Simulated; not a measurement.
The system is GaAs.

```
As Ga
1.0
    -2.47805    2.63170    1.48483
     2.47805   -2.63170    1.48483
     2.47805    2.63170   -1.48483
As Ga
1 1
Direct
  0.95242 0.95242 0.00000
  0.60206 0.10206 0.50000
```

Measurements of this composition are mostly on another form, of space group No. 216.

| Item | Value |
| --- | --- |
| Program | unnamed code |
| Task | relaxation of cell and atoms |
| Functional | RPBE |
| Dispersion | D3(BJ) |
| Potentials or basis | built-in PAW |
| Cutoff | 420 eV (not typed: the program's choice for these potentials) |
| k mesh | 10 × 10 × 10 |
| Occupations | fermi-dirac, width 0.05 eV |
| Spin | no spin polarisation |

At the start: volume 19.37 Å³/atom.

Task: Where does the relaxation end?

Result: It ends after 12 steps and the volume is 15.33 Å³/atom (-20.8 %); space group Immm (No. 71, to 0.05 Å).

The path:
```tsv
step	energy change (eV)	largest force (eV/Å)	volume (Å³)
1	0.0000	0.0405	38.73
2	-0.4206	0.0539	34.27
3	-0.5757	0.0383	30.27
4	-0.5782	0.0155	30.34
5	-0.5793	0.0139	30.52
6	-0.5799	0.0064	30.57
7	-0.5807	0.0058	30.49
8	-0.5814	0.0045	30.65
9	-0.5814	0.0087	30.68
10	-0.5815	0.0050	30.65
11	-0.5815	0.0005	30.66
12	-0.5792	0.0005	30.66
```

Final structure:
```
As Ga
1.0
    -2.23531    2.48897    1.37766
     2.23531   -2.48897    1.37766
     2.23531    2.48897   -1.37766
As Ga
1 1
Direct
  0.02742 0.02742 0.00000
  0.52705 0.02705 0.50000
```

Caveat: the volume moved by over 15 %; the plane-wave basis is chosen anew once the cell has moved, so the energies of steps on either side of that aren't comparable; pairwise dispersion overbinds metals, which lowers pressure and volume; the PAW data sets come from PBE, with cores solved anew for the run's functional, which leaves a small shift of forces and pressure.

The RPBE+D3(BJ) cell relaxation behind this (2 atoms in its input) took 1.8 min of wall time on 2 threads of Intel Xeon Platinum 8488C (Sapphire Rapids), with a peak memory of 0.5 GiB. The command was `dft run input.yaml --threads 2 --pin off --max-ram 5632MiB --backend cpu --events-out ev --progress --plain --runs-dir out`. The host was shared, so the time is rough. The program was a development build.
